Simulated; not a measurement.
# LDA, PBE, PBEsol and r²SCAN on SbAs

```
CELL_PARAMETERS angstrom
2.01275 1.16206 3.61233
-2.01275 1.16206 3.61233
0.00000 -2.32412 3.61233
ATOMIC_POSITIONS crystal
Sb 0.50000 0.50000 0.50000
As 0.00000 0.00000 0.00000
```

Atom numbers follow the list: Sb1, As2.

The cell is COD entry 9001315, as deposited and not checked against the literature; nothing was relaxed.

No spin–orbit coupling, which matters for the heavy atoms here.

One fixed cell is solved with several functionals by frozen-core PAW, scalar-relativistically. A positive pressure means that the functional wants a larger cell.

The PAW files were made with PBE; their cores are remade for each functional.

Settings: a Γ-centred 11×11×11 k mesh, Fermi–Dirac smearing of 0.05 eV, cutoff 420 eV, no spin polarisation.

Cutoffs: PBE 420 eV, LDA 420 eV, PBEsol 420 eV, r²SCAN 500 eV.

```json
{"setting": "PBE", "P (GPa)": "-1.07", "lowest level at Γ above −25 eV, from the valence-band top or, without a gap, the Fermi level (eV)": "-13.35"}
{"setting": "LDA", "P (GPa)": "-5.32", "lowest level at Γ above −25 eV, from the valence-band top or, without a gap, the Fermi level (eV)": "-13.36"}
{"setting": "PBEsol", "P (GPa)": "-4.05", "lowest level at Γ above −25 eV, from the valence-band top or, without a gap, the Fermi level (eV)": "-13.35"}
{"setting": "r²SCAN", "P (GPa)": "-2.63", "lowest level at Γ above −25 eV, from the valence-band top or, without a gap, the Fermi level (eV)": "-13.99"}
```

Cost: 4 timed runs behind this (inputs of 2 atoms) took 5.7 to 17 s of wall time each, on one thread of Intel Xeon 6975P-C (Granite Rapids) or Intel Xeon Platinum 8488C (Sapphire Rapids). Launch command: `dft run input.yaml --threads 1 --pin off --max-ram 2048MiB --backend cpu --events-out ev --progress --plain --runs-dir out`. The hosts were shared, so the times are rough. The program was a development build.
